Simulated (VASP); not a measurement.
Crystal: GaP.

```
Ga P
1.0
     3.88111    0.00000    0.00000
    -1.94056    3.36114    0.00000
     0.00000    0.00000    6.39368
Ga P
2 2
Cartesian
  1.9406 1.1204 3.1965
  0.0000 2.2408 -0.0003
  1.9406 1.1204 5.5884
  0.0000 2.2408 2.3916
```

Measurements of this composition are mostly on another form, of space group No. 216.

* Program: VASP 6.6.1
* Task: relaxation of cell and atoms
* Functional: PBEsol
* Potentials or basis: VASP PAW PBE potentials, release 64 (Ga_d, P)
* Cutoff: 600 eV
* k mesh: 9 × 9 × 4
* Occupations: gaussian, width 0.02 eV
* Spin: no spin polarisation

At the start: pressure -3.1 GPa; volume 20.85 Å³/atom.

Question: How do energy, volume and symmetry change on relaxing?

Answer: Over 7 steps the energy falls by 7.3 meV/atom and the volume is 20.09 Å³/atom (-3.7 %); space group P6_3mc (No. 186, to 0.05 Å).

The path:
| step | energy change (eV) | largest force (eV/Å) | pressure (GPa) | volume (Å³) |
| --- | --- | --- | --- | --- |
| 1 | 0.0000 | 0.0052 | -3.07 | 83.41 |
| 2 | -0.0201 | 0.0202 | 1.84 | 78.68 |
| 3 | -0.0293 | 0.0100 | -0.04 | 80.36 |
| 4 | -0.0293 | 0.0107 | 0.06 | 80.30 |
| 5 | -0.0293 | 0.0011 | -0.16 | 80.38 |
| 6 | -0.0293 | 0.0066 | -0.01 | 80.35 |
| 7 | -0.0293 | 0.0038 | -0.02 | 80.35 |

Final structure:
```
Ga P
1.0
     3.83297    0.00000    0.00000
    -1.91648    3.31945    0.00000
     0.00000    0.00000    6.31513
Ga P
2 2
Cartesian
  1.9165 1.1065 3.1574
  0.0000 2.2130 6.3150
  1.9165 1.1065 5.5196
  0.0000 2.2130 2.3620
```

Caveat: the PAW data sets were made with another functional, which shifts forces and pressure a little; an odd mesh through Γ misses points on the zone boundary, where band edges often lie.

Time and hardware: the PBEsol cell relaxation behind this (4 atoms in its input) needed 3.3 min (wall time) on one MPI rank of Intel Xeon Platinum 8375C (Ice Lake). Launch command: `mpirun -np 1 vasp_std > vasp.out`. The host was shared, so the time is rough.
